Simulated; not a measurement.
# Pb (P6_3/mmc): notebook

One crystal, Pb, is run at these levels: PBE; tasks: single point, equation of state.

Everything below comes from runs of the program. Logs are shortened: lines on timing, memory, paths and dates and some standing lists are left out, and cuts for length are marked.

## (1) Starting point

The structure is hexagonal, space group P6_3/mmc (No. 194). Conventional cell: a = 3.480 Å, b = 3.480 Å, c = 5.590 Å, α = 90.00°, β = 90.00°, γ = 120.00°. Pb (site symmetry -6m2) is surrounded by 12 Pb at 3.44 to 3.48 Å.

This isn't the form of Pb at room conditions, which is fcc.

## (2) Single point, PBE, 27.55 Å³/atom (volume scaled by 0.94)

input.yaml reads:

```yaml
crystal:
  lattice:
    - [3.4089596583, 0.0, 0.0]
    - [-1.7044798292, 2.9522456646, 0.0]
    - [0.0, 0.0, 5.4758863477]
  atoms:
    - { symbol: Pb, position: [0.6666666667, 0.3333333333, 0.75] }
    - { symbol: Pb, position: [0.3333333333, 0.6666666667, 0.25] }
hamiltonian:
  xc: pbe
  pseudopotentials: { kind: paw }
kpoints:
  mp_grid: { grid: [9, 9, 5] }
scf:
  occupations: { method: fermi_dirac, width: 0.05 }
output:
  forces: true
  stress: true
  eigenvalues: true
  write_density: true
  write_potential: true
  elf: true
  volumetric_format: npy
```

Potentials or basis: built-in PAW.

Launch:

```console
$ dft run input.yaml --threads 2 --pin off --max-ram 5632MiB --backend cpu --events-out ev --progress --plain --runs-dir out
```

Log:

```text
Warning: RAYON_NUM_THREADS=2 ignored (pool sized by the plan → 2); use --threads N
Engine: dft, x86_64-unknown-linux-gnu
Pseudopotentials: kind: paw
Pseudopotential: Pb, paw, valence charge 14, recommended cutoff 420 eV (normal), Pb.paw
Functional definition: PBE
  parameter kappa = 0.804
  parameter beta = 0.06672455060314922
  exchange = pbe_x(kappa = kappa, mu = beta*pi^2/3)
  correlation = pbe_c(beta = beta)
Crystal: 2 atoms, lattice volume = 55.110 Å³
Basis set: ecut = 420 eV, 1087 PW (Γ), exchange–correlation on 48×48×80 points (8 copies of the dense FFT grid, shifted against one another)
Bands: 18, of which v1, the nominal top of the filled ones, is band 14 counted from 1 (13 counted from 0)
Symmetry: 24 space group operations
Space group: P63/mmc (ITA 194), of the structure as read, at distance tolerance 3.8e-5 Å
k-points: 36 of 405
Non-local potential: Pb, projectors of the file, l = 0: 2, l = 1: 2, l = 2: 2, l = 3: 2
PAW form: soft (Blöchl's): semilocal exchange-correlation on the pseudo side does not see the compensation charge
PAW one-centre angular grid: Pb, 590 points (default); XC on 64 Gauss nodes
Initial density: superposition of atomic densities (neutral atoms: chi_scale 0, normalization atom), corrected by the library's trained network
Initial wavefunctions: pseudopotential atomic-orbital guess
Functional: x = pbe(κ = 0.804, μ = 0.2195149727645171), c = pbe(β = 0.06672455060314922)
SCF iter   1: F=—  HF=-23812.585897 eV  |F-HF|=—  |Δ(HF+E_count)|=         —  Δρ=1.63e-3  dr2=2.04e-3  ethr=1.77e-3  ⟨swp⟩=6.5  Hψ=3254  notcnv=0
preconditioner: auto → Resta (q_TF=auto, 2.437 Å⁻¹)  ε∞=3.4  [insulator: Δε(μ)=0.172 eV  Ē_g=17.178 eV  σ=0.050 eV  W_gap=0.61  n_scr=22 (ndim 8)  ℏωp=26.5 eV  f_vac=0.000  D(μ)=0.92/eV (n_scr^D=2)  ε∞_Penn≈3.4]
SCF iter   2: F=—  HF=-23812.583642 eV  |F-HF|=—  |Δ(HF+E_count)|=   2.25e-3  Δρ=1.03e-3  dr2=7.62e-4  ethr=7.27e-6  ⟨swp⟩=2.1  Hψ=1393  notcnv=0
SCF iter   3: F=—  HF=-23812.583459 eV  |F-HF|=—  |Δ(HF+E_count)|=   1.83e-4  Δρ=4.34e-4  dr2=7.92e-5  ethr=2.72e-6  ⟨swp⟩=2.0  Hψ=1132  notcnv=0
SCF iter   4: F=—  HF=-23812.583431 eV  |F-HF|=—  |Δ(HF+E_count)|=   2.80e-5  Δρ=1.91e-4  dr2=1.40e-5  ethr=2.83e-7  ⟨swp⟩=2.8  Hψ=1159  notcnv=0
SCF iter   5: F=—  HF=-23812.583426 eV  |F-HF|=—  |Δ(HF+E_count)|=   4.73e-6  Δρ=6.34e-5  dr2=1.57e-6  ethr=5.00e-8  ⟨swp⟩=2.0  Hψ=1139  notcnv=0
SCF iter   6: F=—  HF=-23812.583425 eV  |F-HF|=—  |Δ(HF+E_count)|=   6.53e-7  Δρ=2.29e-5  dr2=2.02e-7  ethr=5.62e-9  ⟨swp⟩=2.1  Hψ=1056  notcnv=0
SCF iter   7: F=-23812.583425 eV  HF=-23812.583425 eV  |F-HF|=1.08e-8  |Δ(HF+E_count)|=   9.92e-8  Δρ=5.55e-6  dr2=1.08e-8  ethr=3.57e-10  ⟨swp⟩=9.9  Hψ=4426  notcnv=0
SCF 1 converged in 7 iterations: F = -23812.583425 eV  dr2 = 1.08e-8
SCF converged after 7 iterations
Free energy (F): -23812.583425 eV
Harris-Foulkes:  -23812.583425 eV  (|F-HF|=1.08e-8)
Internal energy: -23812.574912 eV  (E = F + TS)
E sigma→0 (E₀):  -23812.579169 eV
Entropy (-TS):   -0.008513 eV (-4.257 meV/atom)
Fermi energy:    12.428789 eV
--- Per-component energies (eV) ---
  E_band       = -34.565661
  E_kinetic    = 581.446300
  E_local      = -1902.063385  (includes V_loc(G=0)·N_el)
  E_nonlocal   = 699.338621
  E_hartree    = 762.110245
  E_xc         = -443.051188
  E_vxc        = -267.062056  (∫ρ·V_xc dr)
  E_paw        = -20811.718064  (= ΣΔE_a)
  E_vpaw       = -670.451064  (= ΣTr[D̂ρ^β])
  E_aug_tail   = 0.000094  (compensation charges beyond the density's cutoff)
  E_ewald      = -2698.637536
  E_smearing   = -0.008513  (= −TS)
  E_closure    = 0.000000  (closes the sum)
  Σ components = -23812.583425   (vs F -23812.583425, Δ=0.00e0)
--- Forces (eV/Å), atoms counted from 1 ---
  atom   1  Pb    -0.00000000     0.00000000     0.00000000
  atom   2  Pb     0.00000000    -0.00000000    -0.00000000
  max |Σ_I F_I| component: 4.63e-18 eV/Å
--- Stress (GPa, compression-positive) ---
        6.543642      -0.000000       0.000000
        0.000000       6.543642       0.000000
        0.000000       0.000000      11.550010
  P = ⅓ Tr σ = 8.2124 GPa (82.124 kbar)
--- Band table (eV; the first three rows and the last of 36) ---
  k-point 0: bands = ["-4.7696", "-4.6971", "-4.6968", "-4.6968", "-4.6659", "-4.6659", "-4.6036", "-4.6036", "-4.3692", "-4.3692", "0.0134", "4.4039", "7.8090", "18.3735", "18.3735", "20.4190", "20.4190", "21.1607"]
  k-point 1: bands = ["-4.7590", "-4.7146", "-4.7146", "-4.6996", "-4.6788", "-4.6788", "-4.5604", "-4.5604", "-4.3816", "-4.3816", "0.2318", "3.4116", "9.2499", "18.5482", "18.5482", "18.7841", "20.2176", "20.2176"]
  k-point 2: bands = ["-4.7345", "-4.7228", "-4.7228", "-4.7113", "-4.7056", "-4.7056", "-4.4859", "-4.4859", "-4.4211", "-4.4211", "0.8923", "1.9873", "12.0090", "15.2795", "19.0308", "19.0308", "19.6757", "19.6757"]
  k-point 35: bands = ["-4.7599", "-4.7599", "-4.6872", "-4.5693", "-4.5576", "-4.5576", "-4.5323", "-4.5291", "-4.3619", "-4.3619", "5.4393", "5.4393", "9.7567", "9.7567", "10.2371", "11.3103", "17.4895", "17.4895"]
```

Run time: 1.7 s. Hardware: 2 threads of Intel Xeon at 2.70GHz, shared host; peak memory 0.36 GiB.

What came out:

```
Free energy            : -23812.5834 eV
Pressure               : 8.2 GPa
Band gap on the k mesh : none (metal or under the smearing width)
```

## (3) Single point, PBE, 28.14 Å³/atom (volume scaled by 0.96)

input.yaml, as its differences from that of step 2:

```diff
@@ -2,5 +2,5 @@
   lattice:
-    - [3.4089596583, 0.0, 0.0]
-    - [-1.7044798292, 2.9522456646, 0.0]
-    - [0.0, 0.0, 5.4758863477]
+    - [3.4329672075, 0.0, 0.0]
+    - [-1.7164836037, 2.9730368121, 0.0]
+    - [0.0, 0.0, 5.5144501982]
   atoms:
@@ -19,5 +19 @@
   eigenvalues: true
-  write_density: true
-  write_potential: true
-  elf: true
-  volumetric_format: npy
```

Potentials or basis: built-in PAW.

Launch:

```console
$ dft run input.yaml --threads 2 --pin off --max-ram 5632MiB --backend cpu --events-out ev --progress --plain --runs-dir out
```

Run time: 1.5 s. Hardware: 2 threads of Intel Xeon at 2.70GHz, shared host; peak memory 0.35 GiB.

The run converged. Its results:

```
Free energy            : -23812.6379 eV
Pressure               : 6.7 GPa
Band gap on the k mesh : none (metal or under the smearing width)
```

## (4) Single point, PBE, 28.73 Å³/atom (volume scaled by 0.98)

input.yaml, as its differences from that of step 3:

```diff
@@ -2,5 +2,5 @@
   lattice:
-    - [3.4329672075, 0.0, 0.0]
-    - [-1.7164836037, 2.9730368121, 0.0]
-    - [0.0, 0.0, 5.5144501982]
+    - [3.4566435916, 0.0, 0.0]
+    - [-1.7283217958, 2.9935411621, 0.0]
+    - [0.0, 0.0, 5.552482091]
   atoms:
```

Launch:

```console
$ dft run input.yaml --threads 2 --pin off --max-ram 5632MiB --backend cpu --events-out ev --progress --plain --runs-dir out
```

It took 1.4 s on 2 threads of Intel Xeon at 2.70GHz, shared host; peak memory 0.35 GiB.

The run converged. Its results:

```yaml
Free_energy: -23812.6818 eV
Pressure: 5.3 GPa
Band_gap_on_the_k_mesh: none (metal or under the smearing width)
```

## (5) Single point, PBE, 29.31 Å³/atom

input.yaml, as its differences from that of step 4:

```diff
@@ -2,5 +2,5 @@
   lattice:
-    - [3.4566435916, 0.0, 0.0]
-    - [-1.7283217958, 2.9935411621, 0.0]
-    - [0.0, 0.0, 5.552482091]
+    - [3.48, 0.0, 0.0]
+    - [-1.74, 3.0137684052, 0.0]
+    - [0.0, 0.0, 5.59]
   atoms:
```

Launch:

```console
$ dft run input.yaml --threads 2 --pin off --max-ram 5632MiB --backend cpu --events-out ev --progress --plain --runs-dir out
```

Run time: 1.3 s. Hardware: 2 threads of Intel Xeon at 2.70GHz, shared host; peak memory 0.36 GiB.

It converged, with:

| Item | Value |
| --- | --- |
| Free energy | -23812.7163 eV |
| Pressure | 4.1 GPa |
| Band gap on the k mesh | none (metal or under the smearing width) |

## (6) Single point, PBE, 29.90 Å³/atom (volume scaled by 1.02)

input.yaml, as its differences from that of step 5:

```diff
@@ -2,5 +2,5 @@
   lattice:
-    - [3.48, 0.0, 0.0]
-    - [-1.74, 3.0137684052, 0.0]
-    - [0.0, 0.0, 5.59]
+    - [3.5030470293, 0.0, 0.0]
+    - [-1.7515235146, 3.033727718, 0.0]
+    - [0.0, 0.0, 5.6270209464]
   atoms:
```

Potentials or basis: built-in PAW.

Launch:

```console
$ dft run input.yaml --threads 2 --pin off --max-ram 5632MiB --backend cpu --events-out ev --progress --plain --runs-dir out
```

Run time: 1.5 s. Hardware: 2 threads of Intel Xeon at 2.70GHz, shared host; peak memory 0.35 GiB.

It converged, with:

```yaml
Free_energy: -23812.7426 eV
Pressure: 3.1 GPa
Band_gap_on_the_k_mesh: none (metal or under the smearing width)
```

## (7) Single point, PBE, 30.49 Å³/atom (volume scaled by 1.04)

input.yaml, as its differences from that of step 6:

```diff
@@ -2,5 +2,5 @@
   lattice:
-    - [3.5030470293, 0.0, 0.0]
-    - [-1.7515235146, 3.033727718, 0.0]
-    - [0.0, 0.0, 5.6270209464]
+    - [3.5257947253, 0.0, 0.0]
+    - [-1.7628973626, 3.0534278007, 0.0]
+    - [0.0, 0.0, 5.6635610674]
   atoms:
```

Launch:

```console
$ dft run input.yaml --threads 2 --pin off --max-ram 5632MiB --backend cpu --events-out ev --progress --plain --runs-dir out
```

It took 1.6 s on 2 threads of Intel Xeon at 2.70GHz, shared host; peak memory 0.35 GiB.

The run converged. Its results:

```yaml
Free_energy: -23812.7615 eV
Pressure: 2.1 GPa
Band_gap_on_the_k_mesh: none (metal or under the smearing width)
```

## (8) Single point, PBE, 31.07 Å³/atom (volume scaled by 1.06)

input.yaml, as its differences from that of step 7:

```diff
@@ -2,5 +2,5 @@
   lattice:
-    - [3.5257947253, 0.0, 0.0]
-    - [-1.7628973626, 3.0534278007, 0.0]
-    - [0.0, 0.0, 5.6635610674]
+    - [3.548252622, 0.0, 0.0]
+    - [-1.774126311, 3.0728769098, 0.0]
+    - [0.0, 0.0, 5.6996356773]
   atoms:
```

Launch:

```console
$ dft run input.yaml --threads 2 --pin off --max-ram 5632MiB --backend cpu --events-out ev --progress --plain --runs-dir out
```

Wall time 1.6 s (2 threads of Intel Xeon at 2.70GHz, shared host); peak memory 0.35 GiB.

The run converged. Its results:

```yaml
Free_energy: -23812.7739 eV
Pressure: 1.3 GPa
Band_gap_on_the_k_mesh: none (metal or under the smearing width)
```

## (9) Equation of state, PBE

Potentials or basis: built-in PAW.

This step only gathers the single runs of the series.

Results:

```yaml
Equilibrium_volume: "32.13 Å³/atom (rough: see the caveat)"
Bulk_modulus_at_fixed_shape_and_positions: 35 GPa (rough)
```

Energy against volume, from the lowest point:
```csv
volume (Å³/atom),energy (meV/atom)
27.555,95.25
28.141,68.03
28.727,46.08
29.314,28.80
29.900,15.66
30.486,6.20
31.073,0.00
```

Caveat: the minimum lies near or beyond the end of the volumes run; the cell was scaled at fixed shape and fractional positions, which overstates the stiffness of a crystal with free parameters, most of all of layers and chains.
